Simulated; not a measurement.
# LiB: zone-centre modes

Method: DFT PBEsol, scalar-relativistic, plane waves, PAW. Settings: plane waves to 420 eV, k-mesh 12×12×10 (Γ-centred), Gaussian smearing 0.15 eV. No spin polarisation.

The undisturbed cell (relaxed at this level; it needn't be the usual structure):

```
Li B
1.0
    -1.53540   -3.04981    2.81544
    -1.53540    3.04981    2.81544
    -6.14161    0.00000    0.00000
Li B
4 4
Direct
  0.50000 0.50000 0.25000
  0.50000 0.50000 0.75000
  0.00000 0.00000 0.25000
  0.00000 0.00000 0.75000
  0.02830 0.52830 0.11085
  0.02830 0.52830 0.61085
  0.97170 0.47170 0.38915
  0.97170 0.47170 0.88915
```

Harmonic modes by finite displacements of 0.02 Å, without the LO–TO term. The cell doubles the primitive one, so its zone centre also holds the primitive cell's point q = (0, 1/2, 0).

Question: At this geometry, is the structure stable against these modes?

Answer: Yes: no mode is imaginary beyond 10 cm⁻¹, and only the three translations lie near zero.

Question: List the wavenumbers in cm⁻¹.

Answer: 0, 0, 0, 125, 214, 220, 220, 229, 249, 286, 308, 318, 339, 426, 428, 528, 559, 578, 580, 597, 599, 1112, 1120, 1345.

Cost: 1 run of about 14 core-minutes, on Arm Neoverse V2 (shared hosts).